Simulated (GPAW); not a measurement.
A run of GPAW 26.7.0 is set up as follows.

Contents of run.py:

```python
from ase.dft.bandgap import bandgap
from ase.io import read, write
from ase.units import GPa
from gpaw import GPAW, PW

atoms = read('TiRu.xyz')

calc = GPAW(mode=PW(600),
            xc='PBE',
            kpts={'size': (9, 9, 9), 'gamma': True},
            occupations={'name': 'methfessel-paxton', 'order': 0, 'width': 0.02},
            nbands=27,
            convergence={'density': 1e-05, 'energy': 1e-05},
            maxiter=150,
            txt='gpaw.txt')
atoms.calc = calc
energy = atoms.get_potential_energy()
forces = atoms.get_forces()
stress = atoms.get_stress()
calc.write('gs.gpw')
write('result.traj', atoms)
print(f'Energy: {energy:.6f} eV')
print('Forces (eV/A):')
print(forces.round(4))
print('Stress (GPa):', (stress / GPa).round(3))
print('Fermi level:', round(calc.get_fermi_level(), 4), 'eV')
print(f'Gap: {bandgap(calc)[0]:.4f} eV, direct: {bandgap(calc, direct=True)[0]:.4f} eV')
```

File TiRu.xyz:

```xyz
2
Lattice="3.0670000000 0.0000000000 0.0000000000 0.0000000000 3.0670000000 0.0000000000 0.0000000000 0.0000000000 3.0670000000" Properties=species:S:1:pos:R:3 pbc="T T T"
Ru     0.0000000000      0.0000000000      0.0000000000
Ti     1.5335000000      1.5335000000      1.5335000000
```

Potentials or basis: GPAW PAW data sets (gpaw-data 1.2.1), pw.

Launch:

```bash
$ OMP_NUM_THREADS=1 python run.py
```

(1) What does it give for the band gap on the k mesh?

(2) Estimate the pressure.

Answers

(1) none (metal or under the smearing width).

(2) 3.1 GPa.

Run time: the PBE single point behind this (2 atoms in its input) needed 20 s on one thread of Arm Neoverse V1. The host was shared, so the time is rough.
